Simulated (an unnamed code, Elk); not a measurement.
**Spin–orbit splittings in AlRh**

```yaml
crystal:
  lattice:
    - [2.97732, 0.00000, 0.00000]
    - [0.00000, 2.97732, 0.00000]
    - [0.00000, 0.00000, 2.97732]
  atoms:
    - { symbol: Al, position: [0.00000, 0.00000, 0.00000] }
    - { symbol: Rh, position: [0.50000, 0.50000, 0.50000] }
```

Atom numbers follow the list: Al1, Rh2.

Conventional cell: a = 2.977 Å, b = 2.977 Å, c = 2.977 Å, α = 90.00°, β = 90.00°, γ = 90.00°. Around Al (atom 1) lie 8 Rh at 2.58 Å. Rh (atom 2) has 8 Al at 2.58 Å as nearest neighbours.

The cell is the one relaxed in the Materials Project (mp-364), not relaxed further here; entries there can be hypothetical.

Levels of theory: DFT, PBE, all-electron APW+lo, Dirac cores, scalar-relativistic bands (Elk 11.2.3 with local patches); DFT, PBE, all-electron APW+lo, Dirac cores, scalar-relativistic bands with second-variational spin-orbit coupling (Elk 11.2.3 with local patches).

The runs use a Γ-centred 11×11×11 k mesh, Fermi–Dirac smearing of 0.0272 eV, R·Kmax = 8 on the mean sphere radius, lmax = 10, no spin polarisation; Elk's stock basis has no local orbital for empty d or f shells, so empty levels can lie too high; the unnamed code's LAPW agrees with Elk's plain run of this crystal in finding no gap (where the two part, Elk's levels and gaps are left out).

Levels between -8 and 5 eV, each run counted from its own valence-band top where it has a gap, else its Fermi level. Scalar levels are listed once for both spins; with the coupling every spinor state is counted. Levels near the edges of the range can cross them.

Problem. At Γ (0.000, 0.000, 0.000) the scalar-relativistic levels are -5.07 (×2), -1.80 (×3), 4.99 (×3). What are they with spin–orbit coupling?

Solution. -5.08 (×4), -1.89 (×4), -1.64 (×2), 4.80 (×2).

Problem. At X (0.000, 0.500, 0.000) the scalar-relativistic levels are -7.16, -6.79, -4.37, -3.32 (×2), -1.59, 0.21. What are they with spin–orbit coupling?

Solution. -7.16 (×2), -6.79 (×2), -4.39 (×2), -3.40 (×2), -3.25 (×2), -1.58 (×2), 0.21 (×2).

Problem. At M (0.500, 0.500, 0.000) the scalar-relativistic levels are -7.31, -4.59, -2.95 (×2), -2.67 (×2), -0.62, 3.47, 4.29. What are they with spin–orbit coupling?

Solution. -7.31 (×2), -4.61 (×2), -3.02 (×2), -2.89 (×2), -2.76 (×2), -2.57 (×2), -0.63 (×2), 3.46 (×2), 4.29 (×2).

Wall-clock with 2 atoms in the input: unnamed code, 16 s, on one thread (processor not recorded). Time covers all that its run computed. The unnamed code was a development build.
